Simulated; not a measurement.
BaMn2P2:

```
CELL_PARAMETERS angstrom
-2.01850 2.01850 6.53050
2.01850 -2.01850 6.53050
2.01850 2.01850 -6.53050
ATOMIC_POSITIONS crystal
Ba 0.00000 0.00000 0.00000
Mn 0.25000 0.75000 0.50000
Mn 0.75000 0.25000 0.50000
P 0.64300 0.64300 0.00000
P 0.35700 0.35700 0.00000
```

* Program: an electronic-structure code
* Task: relaxation of cell and atoms
* Functional: RPBE
* Dispersion: D3(BJ)
* Potentials or basis: built-in PAW
* Cutoff: 420 eV (not typed: the program's choice for these potentials)
* k mesh: 9 × 9 × 9
* Occupations: fermi-dirac, width 0.05 eV
* Spin: collinear spin, ferromagnetic start
* Starting moments: [0.0, 4.0, 4.0, 0.0, 0.0] μB

At the start: volume 21.29 Å³/atom.

Q: Where does the relaxation end?

A: It ends after 13 steps and the volume is 14.21 Å³/atom (-33.3 %); space group I4/mmm (No. 139, to 0.05 Å); moment 1.41 μB per cell.

Step by step:
```tsv
step	energy change (eV)	largest force (eV/Å)	volume (Å³)
1	0.0000	0.8401	106.43
2	-2.0473	1.1552	92.05
3	-3.3597	0.4640	79.61
4	-3.4811	0.5184	72.18
5	-3.5323	0.0003	74.69
6	-3.5424	0.0184	74.21
7	-3.5599	0.0340	73.07
8	-3.5932	0.0492	72.04
9	-3.6068	0.0268	71.36
10	-3.6075	0.0292	71.01
11	-3.6076	0.0043	71.01
12	-3.6077	0.0001	71.03
13	-3.6033	0.0012	71.03
```

Final structure:
```
Ba Mn P
1.0
    -1.89868    1.89868    4.92599
     1.89868   -1.89868    4.92599
     1.89868    1.89868   -4.92599
Ba Mn P
1 2 2
Direct
  0.00000 0.00000 0.00000
  0.25000 0.75000 0.50000
  0.75000 0.25000 0.50000
  0.64084 0.64084 0.00000
  0.35916 0.35916 0.00000
```

Caveat: the volume moved by over 15 %; the plane-wave basis is chosen anew once the cell has moved, so the energies of steps on either side of that aren't comparable; the volume moved by -33 % from the deposited cell, more than functionals usually miss; only a ferromagnetic start was run, and an antiferromagnetic order may lie lower in energy; pairwise dispersion overbinds metals, which lowers pressure and volume; the PAW data sets come from PBE, with cores solved anew for the run's functional, which leaves a small shift of forces and pressure.

Run time: the RPBE+D3(BJ) cell relaxation behind this (5 atoms in its input) took 10 min of wall time on 2 threads of Intel Xeon at 2.5 GHz (Skylake/Cascade Lake), with a peak memory of 0.76 GiB. The command was `dft run input.yaml --threads 2 --pin off --max-ram 5632MiB --backend cpu --events-out ev --progress --plain --runs-dir out`. The host was shared, and the program was a development build.
